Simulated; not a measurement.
ZrS: distorted cells

Computed with DFT PBE, scalar-relativistic, plane waves, PAW.

Settings: cutoff 420 eV, Γ-centred mesh 12×12×8 on the computed 4-atom cell, Gaussian smearing of 0.10 eV; no spin polarisation.

Reference cell:

```yaml
crystal:
  lattice:
    - [3.55000, 0.00000, 0.00000]
    - [0.00000, 3.55000, 0.00000]
    - [0.00000, 0.00000, 6.31000]
  atoms:
    - { symbol: Zr, position: [0.00000, 0.50000, 0.19000] }
    - { symbol: Zr, position: [0.50000, 0.00000, 0.81000] }
    - { symbol: S, position: [0.00000, 0.50000, 0.69000] }
    - { symbol: S, position: [0.50000, 0.00000, 0.31000] }
```

Each variant moves atoms of this cell by the vectors given, if any (Å), and then applies a symmetric strain (tensor components, Cartesian axes). The reference cell isn't relaxed at this level. Energies are per atom at zero smearing, counted from the lowest variant. Pressure is positive in compression.

1. strain (xx yy zz yz xz xy, %) 3.21 3.21 0.21 0.00 0.00 0.00; moves: Zr1 (0.000, 0.000, -0.209); Zr2 (0.000, 0.000, 0.209); S3 (0.000, 0.000, -0.035); S4 (0.000, 0.000, 0.035)
2. strain (xx yy zz yz xz xy, %) -0.69 -0.69 0.81 0.00 0.00 0.00; moves: Zr1 (0.000, 0.000, -0.128); Zr2 (0.000, 0.000, 0.128); S3 (0.000, 0.000, -0.061); S4 (0.000, 0.000, 0.061)
3. strain (xx yy zz yz xz xy, %) 5.72 5.72 -0.28 0.00 0.00 0.00; moves: Zr1 (0.000, 0.000, -0.132); Zr2 (0.000, 0.000, 0.132); S3 (0.000, 0.000, 0.049); S4 (0.000, 0.000, -0.049)
4. strain (xx yy zz yz xz xy, %) 2.56 2.56 5.56 0.00 0.00 0.00; moves: Zr1 (0.000, 0.000, -0.037); Zr2 (0.000, 0.000, 0.037); S3 (0.000, 0.000, 0.076); S4 (0.000, 0.000, -0.076)
5. strain (xx yy zz yz xz xy, %) 3.14 3.14 4.64 0.00 0.00 0.00; moves: Zr1 (0.000, 0.000, -0.032); Zr2 (0.000, 0.000, 0.032); S3 (0.000, 0.000, 0.027); S4 (0.000, 0.000, -0.027)
6. strain (xx yy zz yz xz xy, %) 1.00 1.00 10.01 0.00 0.00 0.00; moves: Zr1 (0.000, 0.000, 0.015); Zr2 (0.000, 0.000, -0.015); S3 (0.000, 0.000, -0.040); S4 (0.000, 0.000, 0.040)

```json
{"result": "A", "ΔE (meV/atom)": "101.7", "P (GPa)": "-12.72", "largest force (eV/Å)": "1.28"}
{"result": "B", "ΔE (meV/atom)": "129.0", "P (GPa)": "-13.61", "largest force (eV/Å)": "0.34"}
{"result": "C", "ΔE (meV/atom)": "153.1", "P (GPa)": "-11.83", "largest force (eV/Å)": "0.47"}
{"result": "D", "ΔE (meV/atom)": "114.9", "P (GPa)": "-12.29", "largest force (eV/Å)": "0.58"}
{"result": "E", "ΔE (meV/atom)": "142.2", "P (GPa)": "-15.46", "largest force (eV/Å)": "0.84"}
{"result": "F", "ΔE (meV/atom)": "0.0", "P (GPa)": "-6.55", "largest force (eV/Å)": "0.71"}
```

Which variant gave which result?

A is 1, B is 5, C is 6, D is 4, E is 3, F is 2.

Timing: 6 timed runs behind this (PBE single point; inputs of 4 atoms) needed 8.9 to 12 s of wall time each (median 9.9 s), on one thread (processor not recorded). The program was a development build.
